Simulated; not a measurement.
**Co2C (Pnnm)**

Computed with an electronic-structure code, DFT PBEsol, scalar-relativistic, plane waves, PAW.

Plane waves to 420 eV, a k mesh through Γ of 8×8×12 on the computed 6-atom cell and Gaussian smearing (0.10 eV); no spin polarisation.

The structure is relaxed at this level of theory with its symmetry kept. Whether it is the stable form of this composition wasn't checked.

```
Co C
1.0
     4.31284    0.00000    0.00000
     0.00000    4.30067    0.00000
     0.00000    0.00000    2.84084
Co C
4 2
Direct
  0.74392 0.64703 0.00000
  0.24392 0.85297 0.50000
  0.25608 0.35297 0.00000
  0.75608 0.14703 0.50000
  0.00000 0.00000 0.00000
  0.50000 0.50000 0.50000
```

* Space group: Pnnm (No. 58)
* Volume per atom: 59.3 bohr³
* Formation energy from the elements' standard states (uncorrected): +0.024 eV/atom
* Kohn–Sham band gap: none (metal)
* Density of states at the Fermi level: 4.39 states/eV per cell
* Löwdin character within 0.5 eV of the Fermi level: Co 3d 94 %
* Bulk modulus: 288 GPa
* Its pressure derivative: 4.8

A ferromagnetic start lost its moments in a first run, so spin was left out; other magnetic orders weren't tried.

Run times: 11 of the runs behind this (inputs of 2 to 6 atoms) took 0.39 s to 2.9 min of wall time each (median 2.1 min), on 1 to 4 threads of Arm Neoverse V1 or Arm Neoverse V2 (where recorded). Some hosts were shared with other jobs. The program was a development build.
